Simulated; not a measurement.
CuPd (Skaergaardite): the effect of functional

CuPd (Skaergaardite):

```
Pd Cu
1.0
     2.96795    0.00000    0.00000
     0.00000    2.96795    0.00000
     0.00000    0.00000    2.96795
Pd Cu
1 1
Cartesian
  1.4840 1.4840 1.4840
  0.0000 0.0000 0.0000
```

The cell isn't the ideal one: volume scaled by 0.98.

Alike in all runs:

| Property | Result |
| --- | --- |
| Program | unnamed code |
| Task | single point |
| Potentials or basis | built-in PAW |
| k mesh | 9 × 9 × 9 |
| Occupations | fermi-dirac, width 0.05 eV |
| Spin | no spin polarisation |

```tsv
functional	cutoff	pressure (GPa)
LDA	420 eV (not typed: the program's choice for these potentials)	-7.2
PBEsol	420 eV (not typed: the program's choice for these potentials)	-1.1
r2SCAN	500 eV (not typed: the program's choice for these potentials)	?
```

Q: What does the run with functional r2SCAN give?

A: Pressure 2.2 GPa.

Caveats: the PAW data sets come from PBE, with cores solved anew for the run's functional, which leaves a small shift of forces and pressure.

Wall time of the runs with 2 atoms in the input: PBEsol single point, 3.6 s; LDA single point, 4.8 s; r2SCAN single point, 5.1 s. They ran on 2 threads of Intel Xeon at 2.5 GHz (Skylake/Cascade Lake). The times give a sense of scale, and aren't a controlled comparison. The hosts were shared, and the program was a development build.
